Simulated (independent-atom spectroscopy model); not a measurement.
Calculated thin-foil intensities (RBEB ionisation, xraylib yields and rates) for an ideal detector. Only a fixed set of main lines is modelled (Kα, Kβ; from Sc Lℓ, Lη, Lα, Lβ1-4,6,15, Lγ1-3; from Gd Mα and Mβ, which are rough), and Siegbahn partners within 80 eV are merged at their weighted mean. Lines under 0.5 % are left out. Conditions: 300 keV beam, spectrum up to 20 keV.

**Question.** Which composition gives this spectrum?

| energy (keV) | relative intensity |
| --- | --- |
| 0.525 | 100.0 |
| 1.902 | 2.8 |
| 1.996 | 0.80 |
| 2.166 | 72.2 |
| 2.257 | 25.9 |
| 2.329 | 5.9 |
| 2.367 | 1.8 |
| 2.462 | 0.64 |
| 2.664 | 0.88 |
| 5.177 | 2.7 |
| 5.817 | 0.79 |
| 5.843 | 65.6 |
| 6.438 | 4.4 |
| 6.457 | 29.3 |
| 6.571 | 6.3 |
| 6.617 | 0.62 |
| 6.844 | 11.0 |
| 7.484 | 5.1 |
| 7.784 | 2.6 |
| 16.521 | 12.8 |
| 16.615 | 24.5 |
| 18.617 | 6.2 |
| 18.952 | 0.91 |

In this model the signal per atom, relative to the largest, is 0.462 for the peak at 0.525, 1.00 for the peak at 2.166, 0.909 for the peak at 5.843.

A. EuNbO₄
B. Eu₂Nb₅O₉
C. EuNbO₃
D. Eu₃NbO₆

**Answer.** C. Assignments: 0.525 O Kα1,2, 1.902 Nb Lℓ, 1.996 Nb Lη, 2.166 Nb Lα1,2, 2.257 Nb Lβ1, 2.329 Nb Lβ3,4, 2.367 Nb Lβ2,15, 2.462 Nb Lγ1, 2.664 Nb Lγ2,3, 5.177 Eu Lℓ, 5.817 Eu Lη, 5.843 Eu Lα1,2, 6.438 Eu Lβ4, 6.457 Eu Lβ1, 6.571 Eu Lβ3, 6.617 Eu Lβ6, 6.844 Eu Lβ2,15, 7.484 Eu Lγ1, 7.784 Eu Lγ2,3, 16.521 Nb Kα2, 16.615 Nb Kα1, 18.617 Nb Kβ1,3, 18.952 Nb Kβ2. Intensity over signal per atom gives O 100.0/0.462 ≈ 220, Nb 72.2/1.00 ≈ 72, Eu 65.6/0.909 ≈ 72, in the ratio 3 : 1 : 1.
